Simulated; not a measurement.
# Fe3Se4 (C2/m): equation of state

An exercise on one series of results from a longer session: the logs are not shown, and one member is left open.

Computed with an electronic-structure code (DFT PBE, scalar-relativistic, plane waves, PAW, unless a step's input says otherwise).

These runs use a low cutoff (300 eV) and a coarse mesh on purpose, to show what cheap settings give: their numbers aren't properties of the material.

## The system as given

The structure is monoclinic, space group C2/m (No. 12). The conventional cell has a = 12.778 Å, b = 3.426 Å, c = 6.155 Å, α = 90.00°, β = 116.38°, γ = 90.00°. Fe (site symmetry m) has 6 Se at 2.39 to 2.65 Å as nearest neighbours. Fe (site symmetry 2/m) has 6 Se at 2.45 to 2.51 Å as nearest neighbours. Around Se (site symmetry m) lie 4 Fe at 2.39 to 2.45 Å. Se (site symmetry m) has 5 Fe at 2.51 to 2.65 Å as nearest neighbours.

As a file:

```cif
data_structure
_symmetry_space_group_name_H-M 'P 1'
_symmetry_Int_Tables_number 1
_cell_length_a 6.6148
_cell_length_b 6.6148
_cell_length_c 6.1555
_cell_angle_alpha 115.413
_cell_angle_beta 115.413
_cell_angle_gamma 30.017
_cell_volume 120.71
loop_
_atom_site_label
_atom_site_type_symbol
_atom_site_fract_x
_atom_site_fract_y
_atom_site_fract_z
_atom_site_occupancy
Fe1 Fe 0.24224 0.24224 0.18840 1
Fe2 Fe 0.75776 0.75776 0.81160 1
Fe3 Fe 0.50000 0.50000 0.50000 1
Se1 Se 0.39205 0.39205 0.05631 1
Se2 Se 0.60795 0.60795 0.94369 1
Se3 Se 0.86094 0.86094 0.52185 1
Se4 Se 0.13906 0.13906 0.47815 1
```

This cell comes from an earlier session at PBE: 17.244 Å³/atom at 0.01 GPa, on a 6×6×4 mesh. The large moments point both ways.

Volume factors to run: 0.980, 1.020, 0.960, 1.040.

Set-up of the first run:

File input.yaml:

```yaml
crystal:
  lattice:
    - [6.3457219112, -1.7014824943, 0.079892284]
    - [6.3457219112, 1.7014824943, 0.079892284]
    - [-2.7851893436, 0.0, 5.442923534]
  atoms:
    - { symbol: Fe, position: [0.2422360553, 0.2422360553, 0.1884031022], spin: 2.5 }
    - { symbol: Fe, position: [0.7577639447, 0.7577639447, 0.8115968978], spin: 2.5 }
    - { symbol: Fe, position: [0.5, 0.5, 0.5], spin: -2.64 }
    - { symbol: Se, position: [0.3920508203, 0.3920508203, 0.0563137559] }
    - { symbol: Se, position: [0.6079491797, 0.6079491797, 0.9436862441] }
    - { symbol: Se, position: [0.8609375217, 0.8609375217, 0.5218537389] }
    - { symbol: Se, position: [0.1390624783, 0.1390624783, 0.4781462611] }
basis:
  ecutwfc: 300
  ecutrho_ratio: 4
kpoints:
  mp_grid: { grid: [6, 6, 4] }
hamiltonian:
  xc: pbe
scf:
  occupations: { method: gaussian, width: 0.05 }
output:
  forces: true
  stress: true
  eigenvalues: true
  populations: true
magnetization:
  spin_polarized: true
relax:
  f_tol: 0.01
  max_steps: 40
  cell: { stress_tol: 0.1, fix: [volume] }
```

Command:

```sh
$ dft run input.yaml --threads 2 --pin off --max-ram 5120MiB --backend cpu --events-out ev --progress --plain --runs-dir out
```

Among the steps run: Volume × 0.980; Volume × 1.020; Scaling the volume by 0.960; At 1.040 of the relaxed volume.

One of the session's tables, all rows but one given; the rest of the session is left out.

It belongs to the step «The fit». 

| volume (Å³/atom) | energy (meV/atom) | pressure (GPa) | moment of atom 3 (μB) |
| --- | --- | --- | --- |
| 16.554 | 3.84 | 2.49 | -2.11 |
| 16.899 | ? | ? | ? |
| 17.244 | 0.00 | 0.01 | -2.40 |
| 17.589 | 0.57 | -0.95 | -2.51 |
| 17.934 | 3.74 | -1.70 | -2.62 |

Q: Estimate the row for volume (Å³/atom) = 16.899 from the others.

Worked estimate for «energy (meV/atom)». A straight line through the neighbours (16.554, 3.84) and (17.244, 0.00) gives 3.84 + (0.00 − 3.84) × (16.899 − 16.554) / (17.244 − 16.554) = 1.92; a parabola fitted to 3 rows on both sides gives 1.09.

As computed: energy (meV/atom): 0.99; pressure (GPa): 1.20; moment of atom 3 (μB): -2.27. In «energy (meV/atom)» the line misses by +0.93 and the parabola by +0.10.

To keep in mind: Warnings in the runs' records: cutoff below recommended, stability check not made.

Timing: 5 of the runs behind this (inputs of 7 atoms) needed 1.9 to 4.1 min of wall time each (median 3.2 min), on 2 threads of Intel Xeon Platinum 8259CL (Skylake/Cascade Lake). The hosts were shared, so the times are rough. The program was a development build.
